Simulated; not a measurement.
**SbICl2F6 — 123Sb NMR of the central transition**

Cell: an entry of the Crystallography Open Database (COD) whose atoms were relaxed with PBE, the cell held.

```cif
data_SbICl2F6
_symmetry_space_group_name_H-M 'Cmce'
_symmetry_Int_Tables_number 64
_cell_length_a 10.7510
_cell_length_b 12.0870
_cell_length_c 12.9820
_cell_angle_alpha 90.000
_cell_angle_beta 90.000
_cell_angle_gamma 90.000
loop_
_atom_site_label
_atom_site_type_symbol
_atom_site_symmetry_multiplicity
_atom_site_Wyckoff_symbol
_atom_site_fract_x
_atom_site_fract_y
_atom_site_fract_z
Sb Sb 8 f 0.5000 0.7038 0.9391
I I 8 e 0.2500 0.0891 0.2500
Cl Cl 16 g 0.1615 0.9636 0.3617
F17 F 8 f 0.5000 0.8482 0.9996
F21 F 16 g 0.6285 0.6577 0.0304
F29 F 16 g 0.6260 0.7566 0.8417
F37 F 8 f 0.5000 0.5658 0.8684
```

One atom of each set is listed; the run and its k-mesh use a cell of 40 atoms with edges of 8.09, 8.09, 12.98 Å.

Level of theory: DFT, PBE, plane waves and PAW, scalar-relativistic, 420 eV cutoff, Γ-centred 3×3×2 k-points, Fermi–Dirac smearing 0.02 eV.

123Sb has I = 7/2 and Q = -692.0 mb (Pyykkö 2018); at 23.5 T its Larmor frequency is ν₀ = 130.5 MHz (from the bare nuclear moment; shielding lowers the observed one by a per cent or two). Only the quadrupole interaction is simulated: positions count from each site's isotropic chemical shift, and shift anisotropy, dipolar and J coupling are left out.

Simulated pattern of one Sb site (static powder, Gaussian broadening 30 kHz):

| offset (kHz) | height |
| --- | --- |
| -433.6 | 0 |
| -416.3 | 2 |
| -398.9 | 17 |
| -381.5 | 38 |
| -364.1 | 47 |
| -346.7 | 49 |
| -329.4 | 51 |
| -312.0 | 53 |
| -294.6 | 56 |
| -277.2 | 59 |
| -259.8 | 63 |
| -242.5 | 68 |
| -225.1 | 76 |
| -207.7 | 89 |
| -190.3 | 100 |
| -172.9 | 91 |
| -155.6 | 78 |
| -138.2 | 71 |
| -120.8 | 67 |
| -103.4 | 64 |
| -86.1 | 63 |
| -68.7 | 61 |
| -51.3 | 61 |
| -33.9 | 60 |
| -16.5 | 60 |
| 0.8 | 57 |
| 18.2 | 51 |
| 35.6 | 50 |
| 53.0 | 53 |
| 70.4 | 58 |
| 87.7 | 66 |
| 105.1 | 83 |
| 122.5 | 99 |
| 139.9 | 82 |
| 157.2 | 59 |
| 174.6 | 48 |
| 192.0 | 37 |
| 209.4 | 16 |
| 226.8 | 2 |
| 244.1 | 0 |

(1) Which |C_Q| and η does the pattern imply?

Answers

(1) The pattern spans 599 kHz before broadening and its centre of gravity is at -91.2 kHz, which fixes P_Q; the places of the horns and steps fix η. That gives P_Q = 68.3 MHz, |C_Q| = 66.9 MHz and η = 0.35. The sign of C_Q can't be read from the pattern.

Without spin–orbit coupling (the program notes it for Sb) the gradients can shift by some per cent, and by up to a factor of two, as the program warns. With these PAW files V_zz is typically within 2 to 3 % of all-electron values, but misses above 10 % occur on Sb.

The run behind this (40 atoms in its input) took 3.3 min of wall time on 4 threads of Arm Neoverse V2. The command was `dft run input.yaml --threads 4 --pin off --max-ram 8192MiB --backend cpu --events-out ev --progress --plain --runs-dir out`. The host was shared, so the time is rough. The program was a development build.
